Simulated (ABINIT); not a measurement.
Input of an ABINIT 10.8.3 (patched build) run:

run.abi

```
pp_dirpath "./"
pseudos "Pd.upf, Cu.upf"

acell 3.69 3.69 3.69 Angstrom
rprim
     1.0000000000     0.0000000000     0.0000000000
     0.0000000000     1.0000000000     0.0000000000
     0.0000000000     0.0000000000     1.0000000000
ntypat 2
znucl 46 29
natom 4
typat 1 2 2 2
xred
     0.0000000000     0.0000000000     0.0000000000
     0.5000000000     0.5000000000     0.0000000000
     0.5000000000     0.0000000000     0.5000000000
     0.0000000000     0.5000000000     0.5000000000

ecut 42.0

kptopt 1
ngkpt 5 5 5
nshiftk 1
shiftk 0.0 0.0 0.0

ixc -116133

nband 45
occopt 3
tsmear 0.00183747

nstep 100
tolvrs 1.0e-10

iomode 3
prtwf 0
prtden 0
prteig 0
prtebands 0
enunit 1
```

Potentials or basis: PseudoDojo NC SR PBEsol v0.4.1 standard.

Command:

```bash
$ mpirun --bind-to none -np 4 abinit run.abi > log 2>&1
```

**Question.** Estimate the band gap on the k mesh.

**Answer.** None (metal or under the smearing width).

**Question.** Predict the pressure.

**Answer.** -6.2 GPa.

Cost: the PBEsol single point behind this (4 atoms in its input) needed 85 s (wall time) on 4 MPI ranks of Intel Xeon at 2.5 GHz (Skylake/Cascade Lake). The host was shared with other jobs.
